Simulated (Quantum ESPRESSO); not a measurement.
AlRh:

```
Rh Al
1.0
     2.97732    0.00000    0.00000
     0.00000    2.97732    0.00000
     0.00000    0.00000    2.97732
Rh Al
1 1
Direct
  0.50000 0.50000 0.50000
  0.00000 0.00000 0.00000
```

The cell comes from a database or a generator and needn't be the stable form of this composition.

```yaml
Program: Quantum ESPRESSO 7.5
Task: phonons
Functional: LDA
Potentials_or_basis: GBRV 1.5 LDA
Cutoff: 789 eV
Density_cutoff: 6367 eV
k_mesh: 9 × 9 × 9
Occupations: methfessel-paxton, width 0.136 eV
Spin: no spin polarisation
Form_of_the_LDA_correlation: PZ81
Mixing_beta: 0.5
Most_SCF_iterations: 120
SCF_threshold: 4e-10 Ry
```

At R the frequencies are 163 163 163 321 321 321 cm⁻¹, at a pressure of -5.9 GPa.

Problem. How do the modes respond when the cell is scaled evenly, at fixed shape?

Solution. The highest mode has a Grüneisen parameter of 1.90 and moves by +3.1 cm⁻¹ per GPa. None of the listed modes softens on compression. The pressures give a bulk modulus of about 200 GPa.

Frequencies at 99 % and 101 % of the volume (pressures -3.8 and -7.8 GPa), ions relaxed:
| mode | 99 % (cm⁻¹) | 101 % (cm⁻¹) | Grüneisen parameter |
| --- | --- | --- | --- |
| 1 | 168.9 | 156.4 | 3.86 |
| 2 | 168.9 | 156.4 | 3.86 |
| 3 | 168.9 | 156.4 | 3.86 |
| 4 | 327.6 | 315.3 | 1.90 |
| 5 | 327.6 | 315.3 | 1.90 |
| 6 | 327.6 | 315.3 | 1.90 |

Modes are matched by their order; those that don't vary smoothly over the three volumes are left out.

Caveat: the mesh is thin for the phonons of a metal; the cell is more than 3 GPa from zero pressure, which shifts response properties; the q point doesn't lie on the k mesh, which can shift a metal's frequencies strongly unless the mesh is converged.

The LDA phonon run behind this took 7.4 min of wall time on one thread of Arm Neoverse V2. The host was shared, so the time is rough.
